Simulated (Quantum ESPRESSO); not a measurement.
MnAu under changes of volume

One of the cells (16.503 Å³/atom); the others are scaled copies at fixed shape and fractional positions:

```
Au Mn
1.0
     3.20776    0.00000    0.00000
     0.00000    3.20776    0.00000
     0.00000    0.00000    3.20776
Au Mn
1 1
Direct
  0.00000 0.00000 0.00000
  0.50000 0.50000 0.50000
```

The cell comes from a database or a generator and needn't be the stable form of this composition.

```yaml
Program: Quantum ESPRESSO 7.5
Functional: LDA
Potentials_or_basis: GBRV 1.5 LDA
Cutoff: 612 eV
Density_cutoff: 4898 eV
k_mesh: 8 × 8 × 8
Occupations: fermi-dirac, width 0.05 eV
Spin: collinear spin, ferromagnetic start
Starting_moments: "[0.0, 4.0] μB"
```

| volume (Å³/atom) | energy over the lowest point (meV/atom) | pressure (GPa) | moment (μB per cell) |
| --- | --- | --- | --- |
| 15.513 | 0.00 | -5.4 | 3.85 |
| 15.843 | 13.65 | -8.1 | 3.87 |
| 16.173 | 32.32 | -10.3 | 3.91 |
| 16.503 | 55.09 | -12.1 | 3.96 |
| 16.834 | 81.16 | -13.5 | 4.03 |
| 17.164 | ? | ? | ? |
| 17.494 | 140.90 | -16.0 | 4.13 |

Task: What does the run at 17.164 Å³/atom give?

Result: Energy over the lowest point 109.80 meV/atom; pressure -14.8 GPa; moment 4.08 μB per cell.

Worked out: A Birch-Murnaghan fit of order 3 (a polynomial in V^(-2/3)) to the other rows has no minimum within the range. It gives 109.97 meV/atom at 17.164 Å³/atom, against the run's 109.80, and -dE/dV = -14.5 GPa, against -14.8. A parabola through the other rows of the moment, of slope 0.182 μB per Å³/atom there, gives 4.07 μB, against the run's 4.08.

Energies are extrapolated to zero smearing.

Cost: 7 timed runs behind this (LDA single point; inputs of 2 atoms) took 18 to 25 s of wall time each (median 20 s), on 2 MPI ranks of Arm Neoverse V1. Launch command: `OMP_NUM_THREADS=1 mpirun -n 2 pw.x -nk 2 -in pw.in > pw.out`. The hosts were shared, so the times are rough.
